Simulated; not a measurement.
# InP (P6_3mc): a series of runs

Aim: see how the results for InP move with the level of theory and the settings. Levels: PBE, LDA, r2SCAN. Tasks: band structure.

All numbers are computed with an electronic-structure code; they aren't measurements. Logs are shortened: lines on timing, memory, paths and dates and some standing lists are left out, and cuts for length are marked.

## Step 1: The structure

The structure is hexagonal, space group P6_3mc (No. 186). Conventional cell: a = 4.168 Å, b = 4.168 Å, c = 6.840 Å, α = 90.00°, β = 90.00°, γ = 120.00°. In (site symmetry 3m) has 4 P at 2.55 to 2.56 Å as nearest neighbours. P (site symmetry 3m) is surrounded by 4 In at 2.55 to 2.56 Å.

Measurements of this composition are mostly on another form, of space group No. 216.

## Step 2: Band structure, PBE, spin-orbit coupling, no magnetisation

input.yaml reads:

```yaml
crystal:
  lattice:
    - [4.1681106533, 0.0, 0.0]
    - [-2.0840553266, 3.6096897115, 0.0]
    - [0.0, 0.0, 6.83999007]
  atoms:
    - { symbol: In, position: [0.3333333333, 0.6666666667, 0.00019625] }
    - { symbol: In, position: [0.6666666667, 0.3333333333, 0.50019625] }
    - { symbol: P, position: [0.3333333333, 0.6666666667, 0.37480475] }
    - { symbol: P, position: [0.6666666667, 0.3333333333, 0.87480475] }
hamiltonian:
  xc: pbe
  pseudopotentials: { kind: paw_fr }
magnetization:
  noncollinear: true
  spin_orbit: true
kpoints:
  mp_grid: { grid: [5, 5, 3] }
  band_path:
    path:
      - [[0.0, 0.0, 0.0], [0.5, 0.0, 0.0], [0.3333333333, 0.3333333333, 0.0], [0.0, 0.0, 0.0], [0.0, 0.0, 0.5], [0.5, 0.0, 0.5], [0.3333333333, 0.3333333333, 0.5], [0.0, 0.0, 0.5]]
      - [[0.5, 0.0, 0.5], [0.5, 0.0, 0.0]]
      - [[0.3333333333, 0.3333333333, 0.0], [0.3333333333, 0.3333333333, 0.5]]
    npoints: 14
scf:
  occupations: { method: fermi_dirac, width: 0.05 }
  n_extra_bands: 10
output:
  forces: true
  stress: true
  eigenvalues: true
  fatbands: true
  write_density: true
  write_potential: true
  elf: true
  volumetric_format: npy
```

Potentials or basis: built-in PAW.

Started as:

```bash
$ dft run input.yaml --threads 2 --pin off --max-ram 5632MiB --backend cpu --events-out ev --progress --plain --runs-dir out
```

Standard output:

```text
Warning: RAYON_NUM_THREADS=2 ignored (pool sized by the plan → 2); use --threads N
scf.n_extra_bands = 10 over 36 filled bands (N_el = 36.0): the run solves 46 bands
Engine: dft, x86_64-unknown-linux-gnu
Pseudopotentials: kind: paw_fr
Pseudopotential: In, paw_fr, valence charge 13, recommended cutoff 420 eV (normal), In.paw#standard-fr
Pseudopotential: P, paw_fr, valence charge 5, recommended cutoff 420 eV (normal), P.paw#standard-fr
Functional definition: PBE
  parameter kappa = 0.804
  parameter beta = 0.06672455060314922
  exchange = pbe_x(kappa = kappa, mu = beta*pi^2/3)
  correlation = pbe_c(beta = beta)
non-collinear run that drives no moment, with spin-orbit: no starting moment large enough to seed its density (crystal.atoms[].spin), no starting occupations that ask for one, no magnetisation constraint and no magnetic field, so the semilocal B_xc is pinned to zero
Crystal: 4 atoms, lattice volume = 102.912 Å³
Basis set: ecut = 420 eV, 1985 PW (Γ), exchange–correlation on 60×60×96 points (8 copies of the dense FFT grid, shifted against one another)
Bands: 46, of which v1, the nominal top of the filled ones, is band 36 counted from 1 (35 counted from 0)
Symmetry: 12 space group operations + 12 with time reversal
Magnetic group: BNS 186.204 (UNI 1434), of the structure as read, at distance tolerance 4.7e-5 Å
k-points: 10 of 75 (time reversal used)
Projection manifold: j_resolved (fully-relativistic pseudo-atomic orbitals)
Non-local potential: In, projectors of the file, l = 0: 2, l = 1: 4, l = 2: 4, l = 3: 4
Non-local potential: P, projectors of the file, l = 0: 2, l = 1: 4, l = 2: 4
PAW form: soft (Blöchl's): semilocal exchange-correlation on the pseudo side does not see the compensation charge
PAW one-centre angular grid: In, 590 points (default); XC on 64 Gauss nodes
PAW one-centre angular grid: P, 110 points (default); XC on 64 Gauss nodes
Initial density: superposition of atomic densities (chi_scale 0.1, normalization cell, long waves kept (reshape's long-wave potential 0.00 eV rms))
Initial wavefunctions: pseudopotential atomic-orbital guess
Functional: x = pbe(κ = 0.804, μ = 0.2195149727645171), c = pbe(β = 0.06672455060314922)
SCF iter   1: F=—  HF=-12712.241889 eV  |F-HF|=—  |Δ(HF+E_count)|=         —  Δρ=3.47e-2  dr2=1.79e0  dr2_m=0.00e0 (ungated)  ethr=3.10e-3  |M|=0.00e0 ∫|m|=0.00e0 μB  |m|>n=0.0e0 m-floor=0.0e0 τ_xc=0.0e0  β_m=0.30  ⟨swp⟩=7.2  Hψ=2474  notcnv=0  defer=1
preconditioner: auto → Resta (q_TF=auto, 2.290 Å⁻¹)  ε∞=3.7  [insulator: Δε(μ)=0.910 eV  Ē_g=13.338 eV  σ=0.050 eV  W_gap=1.00  n_scr=22 (ndim 8)  ℏωp=22.0 eV  f_vac=0.000  D(μ)=0.00/eV (n_scr^D=0)  ε∞_Penn≈3.7]
spin=Noncollinear: Resta preconditioning applied to the charge; magnetization (m_x, m_y, m_z) channels mix plain (no charge-response kernel on spin).
[... 9 lines left out ...]
NSCF: frozen V_eff on 129 k-points
SCF converged after 8 iterations
Magnetization: |M| = 0.0000 μB,  M = (+0.0000, +0.0000, +0.0000) μB
Absolute magnetization: 0.0000 μB (∫|m|)
  site 0: m = (+0.0000, +0.0000, +0.0000) μB, |m| = 0.0000 μB  (R = 1.05 Å)
  site 1: m = (+0.0000, +0.0000, +0.0000) μB, |m| = 0.0000 μB  (R = 1.05 Å)
  site 2: m = (+0.0000, +0.0000, +0.0000) μB, |m| = 0.0000 μB  (R = 1.05 Å)
  site 3: m = (+0.0000, +0.0000, +0.0000) μB, |m| = 0.0000 μB  (R = 1.05 Å)
Free energy (F): -12711.790349 eV
Harris-Foulkes:  -12711.790349 eV  (|F-HF|=8.54e-8)
Internal energy: -12711.790303 eV  (E = F + TS)
E sigma→0 (E₀):  -12711.790326 eV
Entropy (-TS):   -0.000046 eV (-0.011 meV/atom)
Fermi energy:    7.124560 eV
--- Per-component energies (eV) ---
  E_band       = -112.039235
  E_kinetic    = 626.507774
  E_local      = -2827.706702  (includes V_loc(G=0)·N_el)
  E_nonlocal   = 802.953543
  E_hartree    = 1115.274223
  E_xc         = -552.917058
  E_vxc        = -319.240302  (∫ρ·V_xc dr)
  E_paw        = -9454.811184  (= ΣΔE_a)
  E_vpaw       = -625.100943  (= ΣTr[D̂ρ^β])
  E_aug_tail   = 0.000059  (compensation charges beyond the density's cutoff)
  E_ewald      = -2421.090957
  E_smearing   = -0.000046  (= −TS)
  E_closure    = 0.000000  (closes the sum)
  Σ components = -12711.790349   (vs F -12711.790349, Δ=0.00e0)
--- Forces (eV/Å), atoms counted from 1 ---
  atom   1  In    -0.00000000    -0.00000000     0.00690018
  atom   2  In     0.00000000     0.00000000     0.00690018
  atom   3  P     -0.00000000    -0.00000000    -0.00690870
  atom   4  P     -0.00000000     0.00000000    -0.00690870
  max |Σ_I F_I| component: 1.70e-5 eV/Å
--- Stress (GPa, compression-positive) ---
        1.734327      -0.000000      -0.000000
       -0.000000       1.734327      -0.000000
        0.000000       0.000000       1.608709
  P = ⅓ Tr σ = 1.6925 GPa (16.925 kbar)
--- Band table (eV; the first three rows and the last of 10) ---
  k-point 0: bands = ["-7.8940", "-7.8940", "-7.8750", "-7.8750", "-7.8720", "-7.8720", "-7.8631", "-7.8631", "-7.1004", "-7.1004", "-7.0792", "-7.0792", "-7.0214", "-7.0214", "-7.0021", "-7.0021", "-6.9942", "-6.9942", "-6.9496", "-6.9496", "-4.6487", "-4.6487", "-2.9852", "-2.9852", "1.1050", "1.1050", "5.7085", "5.7085", "5.8194", "5.8194", "6.6417", "6.6417", "6.7615", "6.7615", "6.8005", "6.8005", "7.4279", "7.4279", "7.9656", "7.9656", "10.4763", "10.4763", "10.8638", "10.8638", "11.0898", "11.0898"]
  k-point 1: bands = ["-7.8872", "-7.8872", "-7.8763", "-7.8763", "-7.8722", "-7.8722", "-7.8662", "-7.8662", "-7.0978", "-7.0978", "-7.0868", "-7.0868", "-7.0159", "-7.0159", "-7.0068", "-7.0068", "-6.9829", "-6.9829", "-6.9607", "-6.9607", "-4.3470", "-4.3470", "-3.5652", "-3.5652", "2.2278", "2.2278", "4.5210", "4.5210", "5.9279", "5.9279", "6.0328", "6.0328", "6.4350", "6.4350", "6.5178", "6.5178", "8.2423", "8.2423", "8.6694", "8.6694", "10.7863", "10.7863", "11.1153", "11.1153", "11.1332", "11.1332"]
  k-point 2: bands = ["-7.9340", "-7.8908", "-7.8790", "-7.8764", "-7.8730", "-7.8641", "-7.8522", "-7.8352", "-7.1623", "-7.0953", "-7.0780", "-7.0389", "-7.0337", "-7.0078", "-7.0002", "-6.9952", "-6.9933", "-6.9864", "-6.9563", "-6.9536", "-4.2630", "-4.2604", "-2.7191", "-2.7138", "1.2640", "1.2725", "3.9532", "4.0252", "4.5512", "4.5760", "5.2201", "5.2261", "6.1831", "6.2587", "6.4039", "6.4060", "8.8717", "8.8902", "9.0258", "9.0908", "10.6692", "10.6770", "11.1446", "11.2318", "11.3549", "11.4087"]
  k-point 9: bands = ["-7.9388", "-7.9336", "-7.9104", "-7.8704", "-7.8507", "-7.8484", "-7.8295", "-7.8263", "-7.1823", "-7.1150", "-7.0875", "-7.0693", "-7.0057", "-7.0040", "-6.9918", "-6.9856", "-6.9735", "-6.9664", "-6.9542", "-6.9480", "-2.6947", "-2.6939", "-2.4515", "-2.4513", "1.1112", "1.1122", "1.4080", "1.4107", "3.6019", "3.6206", "4.3594", "4.3645", "4.7102", "4.7787", "5.3012", "5.3024", "9.1734", "9.1956", "9.8560", "9.8581", "10.8328", "10.8424", "10.9351", "11.0038", "11.6735", "11.7561"]
```

rho_z.tsv:

```text
# z_ang	rho[e/angstrom^3]	m_x[e/angstrom^3]	m_y[e/angstrom^3]	m_z[e/angstrom^3]	m_norm[e/angstrom^3]
# format = dft-planar-average/11
# lattice	4.168110653	-0.000000000	0.000000000
# lattice	-2.084055327	3.609689712	0.000000000
# lattice	0.000000000	0.000000000	6.839990070
# sites	4
# site	49	0.000000000	2.406459808	0.001342348
# site	49	2.084055327	1.203229904	3.421337383
# site	15	0.000000000	2.406459808	2.563660768
# site	15	2.084055327	1.203229904	5.983655803
0.000000	8.825063e-1	0.000000e0	0.000000e0	0.000000e0	0.000000e0
0.142500	8.001400e-1	0.000000e0	0.000000e0	0.000000e0	0.000000e0
0.285000	6.412711e-1	0.000000e0	0.000000e0	0.000000e0	0.000000e0
0.427499	4.591494e-1	0.000000e0	0.000000e0	0.000000e0	0.000000e0
0.569999	3.009011e-1	0.000000e0	0.000000e0	0.000000e0	0.000000e0
0.712499	1.904913e-1	0.000000e0	0.000000e0	0.000000e0	0.000000e0
[... 40 lines left out ...]
6.554990	7.540672e-1	0.000000e0	0.000000e0	0.000000e0	0.000000e0
6.697490	8.610391e-1	0.000000e0	0.000000e0	0.000000e0	0.000000e0
```

Wall time 66 s (2 threads of Intel Xeon at 2.70GHz, shared host); peak memory 0.9 GiB.

What came out:

```yaml
Free_energy: -12711.7903 eV
Pressure: 1.7 GPa
Largest_force: 0.007 eV/Å
Band_gap_on_the_k_mesh: 0.63 eV, direct
Band_gap_along_the_path: 0.63 eV, direct
```

Forces on the atoms (eV/Å):
```
In   0.000  0.000  0.007
In   0.000  0.000  0.007
P    0.000  0.000 -0.007
P    0.000  0.000 -0.007
```

Levels at the corners of the path, in eV from the valence-band top:
| point | band 34 | band 35 | band 36 | band 37 | band 38 | band 39 |
| --- | --- | --- | --- | --- | --- | --- |
| Γ | -0.04 | 0.00 | 0.00 | 0.63 | 0.63 | 1.17 |
| M | -1.94 | -1.01 | -1.01 | 1.83 | 1.83 | 2.48 |
| K | -2.48 | -2.28 | -2.28 | 2.60 | 2.60 | 4.16 |
| Γ | -0.04 | 0.00 | 0.00 | 0.63 | 0.63 | 1.17 |
| A | -0.54 | -0.54 | -0.54 | 1.73 | 1.73 | 1.73 |
| L | -1.72 | -1.72 | -1.72 | 1.73 | 1.73 | 1.73 |
| H | -1.47 | -1.44 | -1.44 | 2.46 | 2.46 | 2.51 |
| A | -0.54 | -0.54 | -0.54 | 1.73 | 1.73 | 1.73 |
| L | -1.72 | -1.72 | -1.72 | 1.73 | 1.73 | 1.73 |
| M | -1.94 | -1.01 | -1.01 | 1.83 | 1.83 | 2.48 |
| K | -2.48 | -2.28 | -2.28 | 2.60 | 2.60 | 4.16 |
| H | -1.47 | -1.44 | -1.44 | 2.46 | 2.46 | 2.51 |

[end of part 1 of 2]
